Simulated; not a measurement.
## Na₃Cl: competing structures

Theory: DFT PBE, scalar-relativistic, plane waves, PAW. Settings: cutoff 420 eV, Γ-centred meshes no coarser than 0.19 Å⁻¹ for metals and 0.3 Å⁻¹ for insulators (2π included), Gaussian smearing.

All energies are static (0 K, no zero-point motion). Only the structures computed here compete, so a lower one can exist. The k mesh leaves about 4 meV/atom of noise in metals. No run is spin-polarised.

| # | started from | space group | atoms | V (Å³/atom) | ΔE (meV/atom) | gap on mesh (eV) |
| --- | --- | --- | --- | --- | --- | --- |
| 1 | database cell | P4/mmm (No. 123) | 4 | 30.0 | 0 | 0.00 |
| 2 | sites of a reported RuBr3 cell | P6_3/mcm (No. 193) | 8 | 34.4 | 18 | 0.00 |
| 3 | Cu3Au (L1_2) type | Pm-3m (No. 221) | 4 | 28.9 | 134 | 0.00 |
| 4 | anti-ReO3 type | Pm-3m (No. 221) | 4 | 43.1 | 149 | 0.00 |
| 5 | anti-BiF3 (D0_3) type | Fm-3m (No. 225) | 4 | 31.2 | 271 | 0.00 |
| 6 | A15 type | Pm-3n (No. 223) | 8 | 31.4 | 288 | 0.00 |

The lowest structure: Space group P4/mmm (No. 123), tetragonal, a = 3.551 Å, c = 9.503 Å. Na on Wyckoff site b (1 atom of the primitive cell) has 4 Na at 3.55 Å and 8 Na at 3.96 Å; Na on Wyckoff site h (2 atoms of the primitive cell) has 4 Cl at 3.03 Å, 5 Na at 3.38–3.55 Å and 4 Na at 3.96 Å; Cl has 8 Na at 3.03 Å and 4 Cl at 3.55 Å. Its energy against the elements is -0.79 eV/atom. The zero of energy is the lowest elemental structures computed at the same level (Cl₂ as a molecule); no fitted shifts are applied.

Space group P4/mmm (No. 123). a = 3.551 Å, b = 3.551 Å, c = 9.503 Å, α = 90.00°, β = 90.00°, γ = 90.00°
```
atom  site  symmetry       x       y       z
  Na    1b     4/mmm  0.0000  0.0000  0.5000
  Na    2h       4mm  0.5000  0.5000  0.8220
  Cl    1a     4/mmm  0.0000  0.0000  0.0000
```

The second: Space group P6_3/mcm (No. 193), hexagonal, a = 6.805 Å, c = 6.858 Å. Na is coordinated by 2 Cl at 2.82 Å; around Cl lie 6 Na at 2.82 Å and 2 Cl at 3.43 Å.

Cost: 10 of the runs behind this took 2.2 s to 2.8 min of wall time each (median 23 s), on one thread of Intel Xeon Platinum 8488C (Sapphire Rapids), where recorded. Of these: PBE relaxation (2 atoms), 20 s; PBE cell relaxation (7 runs, 4 to 8 atoms), 21 s to 2.8 min each. Each time covers all that its run computed. Some hosts were shared, so the times are rough. The program was a development build.
